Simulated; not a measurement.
What DFT gives for NaSbO3

```
Na Sb O
1.0
     2.66069    4.60845    0.00000
    -2.66069    4.60845    0.00000
     0.00000   -3.07230    5.33109
Na Sb O
2 2 6
Direct
  0.63910 0.63910 0.91730
  0.36090 0.36090 0.08270
  0.83904 0.83904 0.51712
  0.16096 0.16096 0.48288
  0.80990 0.04130 0.29140
  0.44020 0.80990 0.29140
  0.04130 0.44020 0.29140
  0.19010 0.95870 0.70860
  0.55980 0.19010 0.70860
  0.95870 0.55980 0.70860
```

Method: r2SCAN, spin-orbit coupling; PAW, plane waves to 500 eV, 4×4×4 Γ-centred mesh, gaussian occupations (width 0.0223 eV), atoms fixed.

The state carries no moments; the state need not be the lowest.

(1) Is there a gap, and of what kind?

(2) Which atom feels the largest force, and which way?

(3) Which orbitals make up the band edges?

(4) Which element gives electrons and which takes them?

(5) Is the cell too large or too small?

Origin: a database entry at a rescaled volume.

Results:

(1) The gap is 3.63 eV, indirect (the least direct gap found is 3.79 eV). A semilocal functional usually gives too small a gap.

(2) The largest is on O9 (and as large on other atoms): 0.26 eV/Å, components (-0.08, 0.09, 0.23). It makes 133° with the line to a nearest neighbour, Sb3 at 1.98 Å.

(3) Within 0.7 eV of the edges, the states project mainly on O p (98 %) below the gap and on Sb s (30 %), O p (25 %) and Na s (23 %) above it.

(4) Bader charges in e: Na +0.89, Sb +3.03, O -1.31. In the mean Sb gives up most and O takes most.

(5) The pressure is 0.4 GPa (compression positive), so with the atoms held at these fractions the cell is close to zero pressure.

Time and hardware: the run behind this (10 atoms in its input) took 3.7 min (wall time) on 4 threads (processor not recorded). The program was a development build.
